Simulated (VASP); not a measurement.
# BeTe: molecular dynamics with a thermostat, by thermostat

BeTe, F-43m (no. 216), 216 atoms in the cell. PBE, molecular dynamics; PAW potentials Te, Be (PBE set).

| Thermostat | Mean temperature (K) | Standard error of the mean temperature (K) | Relative fluctuation of the kinetic energy | Canonical value of that fluctuation | Heat capacity from energy fluctuations (kB/atom) |
|---|---|---|---|---|---|
| none (NVE) | 248 | 0.1 | – | – | – |
| Andersen, probability 0.05 | 486 | 1.3 | 0.057 | 0.056 | 2.98 |
| Andersen, probability 0.2 | 449 | 1.1 | 0.058 | 0.056 | 3.14 |
| CSVR, period 100 steps | 491 | 1.7 | 0.058 | 0.056 | 3.20 |
| Nose-Hoover chain of 4, period 10 steps, NRESPA 2, NS 3 | 500 | 0.5 | 0.054 | 0.056 | 4.90 |

Limits: the forces come from a machine-learned force field (ML_FF) trained on 32 atoms, 2x2x2 mesh in a run that isn't shown, not from a calculation at each step; rows 2, 3, 4, 5: the nuclei move classically: heat capacities belong near 3 kB/atom at any temperature, so values far from it show a badly sampled run, and the expansion is too large well below the Debye temperature; row 3: redrawing many velocities at each step lowers the printed temperature under the true one.

## Input of the first row

INCAR:
```
SYSTEM = BeTe
  ML_LMLFF = .TRUE.
  ML_MODE = run
  IBRION = 0
  ISYM = 0
  ML_OUTBLOCK = 10
  TEBEG = 500
  TEEND = 500
  MDALGO = 1
  ANDERSEN_PROB = 0.0
  ISIF = 2
  NSW = 20000
  POTIM = 1.0
  RANDOM_SEED = 719377 0 0
```

KPOINTS:
```
k-points
0
Gamma
  1 1 1
```

POSCAR:
```
BeTe
1.0
   16.6200000000      0.0000000000      0.0000000000
    0.0000000000     16.6200000000      0.0000000000
    0.0000000000      0.0000000000     16.6200000000
Te Be
108 108
Direct
    0.0833333333      0.0833333333      0.0833333333
    0.0833333333      0.0833333333      0.4166666667
    0.0833333333      0.0833333333      0.7500000000
    0.0833333333      0.4166666667      0.0833333333
    0.0833333333      0.4166666667      0.4166666667
    0.0833333333      0.4166666667      0.7500000000
    0.0833333333      0.7500000000      0.0833333333
    0.0833333333      0.7500000000      0.4166666667
    0.0833333333      0.7500000000      0.7500000000
    0.4166666667      0.0833333333      0.0833333333
    0.4166666667      0.0833333333      0.4166666667
    0.4166666667      0.0833333333      0.7500000000
    0.4166666667      0.4166666667      0.0833333333
    0.4166666667      0.4166666667      0.4166666667
    0.4166666667      0.4166666667      0.7500000000
    0.4166666667      0.7500000000      0.0833333333
    0.4166666667      0.7500000000      0.4166666667
    0.4166666667      0.7500000000      0.7500000000
    0.7500000000      0.0833333333      0.0833333333
    0.7500000000      0.0833333333      0.4166666667
    0.7500000000      0.0833333333      0.7500000000
    0.7500000000      0.4166666667      0.0833333333
    0.7500000000      0.4166666667      0.4166666667
    0.7500000000      0.4166666667      0.7500000000
    0.7500000000      0.7500000000      0.0833333333
    0.7500000000      0.7500000000      0.4166666667
    0.7500000000      0.7500000000      0.7500000000
    0.0833333333      0.2500000000      0.2500000000
    0.0833333333      0.2500000000      0.5833333333
    0.0833333333      0.2500000000      0.9166666667
    0.0833333333      0.5833333333      0.2500000000
    0.0833333333      0.5833333333      0.5833333333
    0.0833333333      0.5833333333      0.9166666667
    0.0833333333      0.9166666667      0.2500000000
    0.0833333333      0.9166666667      0.5833333333
    0.0833333333      0.9166666667      0.9166666667
    0.4166666667      0.2500000000      0.2500000000
    0.4166666667      0.2500000000      0.5833333333
    0.4166666667      0.2500000000      0.9166666667
    0.4166666667      0.5833333333      0.2500000000
    0.4166666667      0.5833333333      0.5833333333
    0.4166666667      0.5833333333      0.9166666667
    0.4166666667      0.9166666667      0.2500000000
    0.4166666667      0.9166666667      0.5833333333
    0.4166666667      0.9166666667      0.9166666667
    0.7500000000      0.2500000000      0.2500000000
    0.7500000000      0.2500000000      0.5833333333
    0.7500000000      0.2500000000      0.9166666667
    0.7500000000      0.5833333333      0.2500000000
    0.7500000000      0.5833333333      0.5833333333
    0.7500000000      0.5833333333      0.9166666667
    0.7500000000      0.9166666667      0.2500000000
    0.7500000000      0.9166666667      0.5833333333
    0.7500000000      0.9166666667      0.9166666667
    0.2500000000      0.0833333333      0.2500000000
    0.2500000000      0.0833333333      0.5833333333
    0.2500000000      0.0833333333      0.9166666667
    0.2500000000      0.4166666667      0.2500000000
    0.2500000000      0.4166666667      0.5833333333
    0.2500000000      0.4166666667      0.9166666667
    0.2500000000      0.7500000000      0.2500000000
    0.2500000000      0.7500000000      0.5833333333
    0.2500000000      0.7500000000      0.9166666667
    0.5833333333      0.0833333333      0.2500000000
    0.5833333333      0.0833333333      0.5833333333
    0.5833333333      0.0833333333      0.9166666667
    0.5833333333      0.4166666667      0.2500000000
    0.5833333333      0.4166666667      0.5833333333
    0.5833333333      0.4166666667      0.9166666667
[... 95 lines left out ...]
    0.1666666667      0.0000000000      0.8333333333
    0.1666666667      0.3333333333      0.1666666667
    0.1666666667      0.3333333333      0.5000000000
    0.1666666667      0.3333333333      0.8333333333
    0.1666666667      0.6666666667      0.1666666667
    0.1666666667      0.6666666667      0.5000000000
    0.1666666667      0.6666666667      0.8333333333
    0.5000000000      0.0000000000      0.1666666667
    0.5000000000      0.0000000000      0.5000000000
    0.5000000000      0.0000000000      0.8333333333
    0.5000000000      0.3333333333      0.1666666667
    0.5000000000      0.3333333333      0.5000000000
    0.5000000000      0.3333333333      0.8333333333
    0.5000000000      0.6666666667      0.1666666667
    0.5000000000      0.6666666667      0.5000000000
    0.5000000000      0.6666666667      0.8333333333
    0.8333333333      0.0000000000      0.1666666667
    0.8333333333      0.0000000000      0.5000000000
    0.8333333333      0.0000000000      0.8333333333
    0.8333333333      0.3333333333      0.1666666667
    0.8333333333      0.3333333333      0.5000000000
    0.8333333333      0.3333333333      0.8333333333
    0.8333333333      0.6666666667      0.1666666667
    0.8333333333      0.6666666667      0.5000000000
    0.8333333333      0.6666666667      0.8333333333
    0.1666666667      0.1666666667      0.0000000000
    0.1666666667      0.1666666667      0.3333333333
    0.1666666667      0.1666666667      0.6666666667
    0.1666666667      0.5000000000      0.0000000000
    0.1666666667      0.5000000000      0.3333333333
    0.1666666667      0.5000000000      0.6666666667
    0.1666666667      0.8333333333      0.0000000000
    0.1666666667      0.8333333333      0.3333333333
    0.1666666667      0.8333333333      0.6666666667
    0.5000000000      0.1666666667      0.0000000000
    0.5000000000      0.1666666667      0.3333333333
    0.5000000000      0.1666666667      0.6666666667
    0.5000000000      0.5000000000      0.0000000000
    0.5000000000      0.5000000000      0.3333333333
    0.5000000000      0.5000000000      0.6666666667
    0.5000000000      0.8333333333      0.0000000000
    0.5000000000      0.8333333333      0.3333333333
    0.5000000000      0.8333333333      0.6666666667
    0.8333333333      0.1666666667      0.0000000000
    0.8333333333      0.1666666667      0.3333333333
    0.8333333333      0.1666666667      0.6666666667
    0.8333333333      0.5000000000      0.0000000000
    0.8333333333      0.5000000000      0.3333333333
    0.8333333333      0.5000000000      0.6666666667
    0.8333333333      0.8333333333      0.0000000000
    0.8333333333      0.8333333333      0.3333333333
    0.8333333333      0.8333333333      0.6666666667
```

Commands:
```
cat potpaw_PBE.64/Te/POTCAR potpaw_PBE.64/Be/POTCAR > POTCAR
cp ../ML_FF ML_FF
mpirun -np 8 vasp_std > vasp.out
```

Changes of the last row against the first:
```
- MDALGO = 1
- ANDERSEN_PROB = 0.0
+ MDALGO = 4
+ NHC_NCHAINS = 4
+ NHC_PERIOD = 10
+ NHC_NRESPA = 2
+ NHC_NS = 3
```

VASP 6.6.1 took 352 s on 8 cores (Intel Xeon Platinum 8259CL @ 2.50GHz (Skylake/Cascade Lake)), a shared host.
